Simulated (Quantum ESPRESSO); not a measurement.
## MnI2: dielectric tensor and Born charges under several settings

```
I Mn
1.0
     4.16000    0.00000    0.00000
    -2.08000    3.60267    0.00000
     0.00000    0.00000    6.82000
I Mn
2 1
Direct
  0.66667 0.33333 0.75000
  0.33333 0.66667 0.25000
  0.00000 0.00000 0.00000
```

All runs used Quantum ESPRESSO 7.5; potentials GBRV 1.5 PBEsol; given cell; collinear spin, ferromagnetic start; cutoff 612 eV; occupations smeared at first, fixed for the response.

| level | k mesh (s: shifted) | pressure (GPa) | ε∞ (diagonal) | Born charge of atom 1 (e) | sum of the Born charges (e) |
| --- | --- | --- | --- | --- | --- |
| PBEsol | 4 × 4 × 2s | ? | ? | ? | ? |
| PBEsol | 6 × 6 × 4s | -2.5 | 6.15, 6.15, 4.84 | -1.25 | -0.05 |

**Question.** What stands in the row left open?

**Answer.** Pressure -2.4 GPa; ε∞ 6.69, 6.69, 4.85; Born charge of atom 1 -1.41 e; sum of the Born charges -0.30 e.

Caveats: some runs use coarse meshes; this functional lacks dispersion, which binds the layers, so the pressure and a relaxed spacing across them are unreliable.

For the row left open. Caveat: the k mesh is coarse (spacing up to 0.46 Å⁻¹), so the values aren't converged; the mesh is thin for the dielectric tensor, Born charges and intensities, which usually come out too large; the Born charges break their sum rule by 0.30 e, a sign of too thin a mesh; this functional lacks dispersion, which binds the layers, so the pressure and a relaxed spacing across them are unreliable.

Of two timed runs behind this (inputs of 3 atoms), the shorter took 13 min of wall time and the longer 39 min, on one thread of Intel Xeon at 2.5 GHz (Skylake/Cascade Lake). The hosts were shared with other jobs.
